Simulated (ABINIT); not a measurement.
The system is AlAs.

```xyz
2
Lattice="0.0000 2.8304 2.8304 2.8304 0.0000 2.8304 2.8304 2.8304 0.0000" Properties=species:S:1:pos:R:3 pbc="T T T"
As    4.2456    4.2456    4.2456
Al    0.0000    0.0000    0.0000
```

Base run:

```yaml
Program: ABINIT 10.8.3 (patched build)
Functional: PBEsol
Potentials_or_basis: PseudoDojo NC SR PBEsol v0.4.1 standard
Cutoff: 1034 eV
k_mesh: 6 × 6 × 6
Occupations: fermi-dirac, width 0.05 eV
Spin: no spin polarisation
```

Its results: band gap on the k mesh 1.32 eV, indirect (least direct gap 1.95 eV); pressure -0.3 GPa.

Task: The run is repeated on the same cell with these changes: functional from PBEsol to LDA; potentials or basis from PseudoDojo NC SR PBEsol v0.4.1 standard to PseudoDojo NC SR LDA v0.4.1 standard; cutoff from 1034 eV to 1088 eV. What comes out?

Result: Band gap on the k mesh 1.35 eV, indirect (least direct gap 1.84 eV); pressure -1.5 GPa.

A k mesh can miss the band edges.

Wall-clock times with 2 atoms in the input: LDA single point, 7.2 s on 4 MPI ranks of Arm Neoverse V2; PBEsol single point, 9.2 s on 4 MPI ranks of Arm Neoverse V1. This isn't a like-for-like benchmark. The hosts were shared with other jobs, which can slow a run.
